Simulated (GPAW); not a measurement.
Write an ASE script for GPAW 26.7.0 that does the following.

| Property | Result |
| --- | --- |
| Task | relaxation of cell and atoms |
| Functional | TASK |
| Potentials or basis | GPAW PAW data sets (gpaw-data 1.2.1) |
| Cutoff | 600 eV |
| Basis | pw |
| k mesh | 5 × 5 × 3 |
| Occupations | fermi-dirac, width 0.05 eV |
| Spin | no spin polarisation |
| Maxiter | 150 |
| Optimizer | FIRE |
| Fmax | 0.02 eV/Å |
| Max steps | 60 |
| Convergence | density=1e-06 energy=1e-06 eigenstates=1e-10 |

The structure of InAs lies in InAs.cif:

```cif
data_InAs
_cell_length_a 4.31139970
_cell_length_b 4.31139970
_cell_length_c 7.08878558
_cell_angle_alpha 90.00000000
_cell_angle_beta 90.00000000
_cell_angle_gamma 120.00000000
_space_group_name_H-M_alt 'P1'
_space_group_name_Hall 'P 1'
_space_group_IT_number 1
loop_
_space_group_symop_operation_xyz
'x,y,z'
loop_
_atom_site_label
_atom_site_type_symbol
_atom_site_symmetry_multiplicity
_atom_site_Wyckoff_symbol
_atom_site_fract_x
_atom_site_fract_y
_atom_site_fract_z
_atom_site_occupancy
In1 In 1 a 0.3333333333 0.6666666667 0.0005881400 1
In2 In 1 a 0.6666666667 0.3333333333 0.5005881400 1
As1 As 1 a 0.3333333333 0.6666666667 0.3749118600 1
As2 As 1 a 0.6666666667 0.3333333333 0.8749118600 1
```

Measurements of this composition are mostly on another form, of space group No. 216.

These files were run (other wordings do the same):

run.py

```python
from ase.filters import FrechetCellFilter
from ase.io import read, write
from ase.optimize import FIRE
from gpaw import GPAW, PW

atoms = read('InAs.cif')

calc = GPAW(mode=PW(600),
            xc='MGGA_X_TASK+LDA_C_PW',
            kpts={'size': (5, 5, 3), 'gamma': True},
            occupations={'name': 'fermi-dirac', 'width': 0.05},
            nbands=31,
            convergence={'density': 1e-06, 'energy': 1e-06, 'eigenstates': 1e-10},
            maxiter=150,
            txt='gpaw.txt')
atoms.calc = calc
opt = FIRE(FrechetCellFilter(atoms), trajectory='relax.traj', logfile='-')
done = opt.run(fmax=0.02, steps=60)
calc.write('gs.gpw')
write('result.traj', atoms)
print('Converged:', done)
print('Cell:', atoms.cell.cellpar().round(4))
print('Volume:', round(atoms.get_volume(), 4))
print(atoms.get_scaled_positions().round(5))
```

Potentials or basis: GPAW PAW data sets (gpaw-data 1.2.1), pw.

Command:

```bash
$ OMP_NUM_THREADS=1 python run.py
```

Results of the run:

| Property | Result |
| --- | --- |
| Relaxed volume | 30.26 Å³/atom |
| Relaxed cell | a = 4.400 Å, b = 4.400 Å, c = 7.220 Å, α = 90.00°, β = 90.00°, γ = 120.00° |
| Space group after relaxing (to 0.05 Å) | P6_3mc (No. 186) |
| Energy gained by relaxing | 16.0 meV/atom |
| Ionic steps | 17 |
| Pressure after relaxing | -0.1 GPa |
| Band gap on the k mesh | 0.32 eV, direct |

Caveat: the real-space grid changes only in steps as the cell moves; the PAW data sets were made with another functional, which shifts forces and pressure a little; spin-orbit coupling is left out, which moves the levels of the heavy elements.

Run time: 25 min on 1 thread of Intel(R) Xeon(R) CPU @ 2.80GHz (Skylake/Cascade Lake), on a shared host, peak memory 2.4 GiB.
